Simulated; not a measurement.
## LiF (Griceite) under changes of volume

One of the cells (8.169 Å³/atom); the others are scaled copies at fixed shape and fractional positions:

```
CELL_PARAMETERS angstrom
0.00000 2.01400 2.01400
2.01400 0.00000 2.01400
2.01400 2.01400 0.00000
ATOMIC_POSITIONS crystal
F 0.50000 0.50000 0.50000
Li 0.00000 0.00000 0.00000
```

```yaml
Program: an electronic-structure code
Functional: r2SCAN
Potentials_or_basis: all-electron LAPW, scalar-relativistic
Cutoff: 288 eV (chosen from the basis error)
Basis_error_allowed: 0.001 eV/atom
k_mesh: 11 × 11 × 11
Occupations: fermi-dirac, width 0.05 eV
Spin: no spin polarisation
```

```csv
volume (Å³/atom),energy over the lowest point (meV/atom),pressure (GPa),gap on the mesh (eV)
7.679,2.03,2.8,10.65
7.842,0.16,1.0,10.45
8.006,0.00,-0.7,10.25
8.169,1.42,-2.1,10.06
8.333,4.24,-3.4,9.88
8.496,8.31,-4.6,9.70
8.659,?,?,?
```

**Question.** What does the run at 8.659 Å³/atom give?

**Answer.** Energy over the lowest point 13.51 meV/atom; pressure -5.6 GPa; gap on the mesh 9.54 eV.

Worked out: A Birch-Murnaghan fit of order 3 (a polynomial in V^(-2/3)) to the other rows has its minimum at 7.94 Å³/atom with B0 = V·E''(V) = 77 GPa and B' = 4.1. It gives 13.51 meV/atom at 8.659 Å³/atom, against the run's 13.51, and -dE/dV = -5.6 GPa, against -5.6. A straight line through the other rows of the gap, of slope -9.4 eV per unit of ln V (its deformation potential), extrapolates to 9.52 eV, against the run's 9.54.

Energies are extrapolated to zero smearing.

Caveats: an odd mesh through Γ misses points on the zone boundary, where band edges often lie.

Cost: 7 timed runs behind this (r2SCAN single point; inputs of 2 atoms) took 4.8 to 5 s of wall time each (median 4.8 s), on one thread of Arm Neoverse V2. Launch command: `dft run input.yaml --threads 1 --pin off --max-ram 3072MiB --backend cpu --events-out ev --progress --plain --runs-dir out`. The hosts were shared with other jobs. The program was a development build.
